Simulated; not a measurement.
Write the native input for the program that does the following.

- Task: relaxation of cell and atoms
- Functional: PBEsol
- Potentials or basis: built-in PAW
- Cutoff: 420 eV (not typed: the program's choice for these potentials)
- k mesh: 7 × 7 × 2
- Occupations: fermi-dirac, width 0.05 eV
- Spin: no spin polarisation
- Target pressure: 5 GPa
- Target pressure (GPa): 5

Crystal: TaSe2.

```
Ta Se
1.0
     3.43000    0.00000    0.00000
    -1.71500    2.97047    0.00000
     0.00000    0.00000   12.71000
Ta Se
2 4
Direct
  0.00000 0.00000 0.75000
  0.00000 0.00000 0.25000
  0.66667 0.33333 0.88200
  0.33333 0.66667 0.38200
  0.66667 0.33333 0.61800
  0.33333 0.66667 0.11800
```

One way to write it, as run:

input.yaml

```yaml
crystal:
  lattice:
    - [3.43, 0.0, 0.0]
    - [-1.715, 2.970467135, 0.0]
    - [0.0, 0.0, 12.71]
  atoms:
    - { symbol: Ta, position: [0.0, 0.0, 0.75] }
    - { symbol: Ta, position: [0.0, 0.0, 0.25] }
    - { symbol: Se, position: [0.6666666667, 0.3333333333, 0.882] }
    - { symbol: Se, position: [0.3333333333, 0.6666666667, 0.382] }
    - { symbol: Se, position: [0.6666666667, 0.3333333333, 0.618] }
    - { symbol: Se, position: [0.3333333333, 0.6666666667, 0.118] }
hamiltonian:
  xc: pbesol
  pseudopotentials: { kind: paw }
kpoints:
  mp_grid: { grid: [7, 7, 2] }
scf:
  occupations: { method: fermi_dirac, width: 0.05 }
output:
  forces: true
  stress: true
  eigenvalues: true
relax:
  f_tol: 0.01
  max_steps: 40
  cell: { stress_tol: 0.05, p_target: 5.0 }
```

Potentials or basis: built-in PAW.

Run with:

```console
$ dft run input.yaml --threads 2 --pin off --max-ram 5632MiB --backend cpu --events-out ev --progress --plain --runs-dir out
```

It gave:

```
Relaxed volume                                         : 19.24 Å³/atom
Relaxed cell                                           : a = 3.360 Å, b = 3.360 Å, c = 11.810 Å, α = 90.00°, β = 90.00°, γ = 120.00°
Space group after relaxing (to 0.05 Å)                 : P6_3/mmc (No. 194)
Energy change on relaxing (the enthalpy is what falls) : +24.7 meV/atom
Ionic steps                                            : 7
Pressure after relaxing                                : 5.0 GPa
Band gap on the k mesh                                 : none (metal or under the smearing width)
```

Caveat: the plane-wave basis is chosen anew once the cell has moved, so the energies of steps on either side of that aren't comparable; this functional lacks dispersion, which binds the layers, so the pressure and a relaxed spacing across them are unreliable; the PAW data sets come from PBE, with cores solved anew for the run's functional, which leaves a small shift of forces and pressure.

Run time: 16 s on 2 threads of Intel(R) Xeon(R) Platinum 8488C (Sapphire Rapids), on a shared host, peak memory 0.55 GiB.
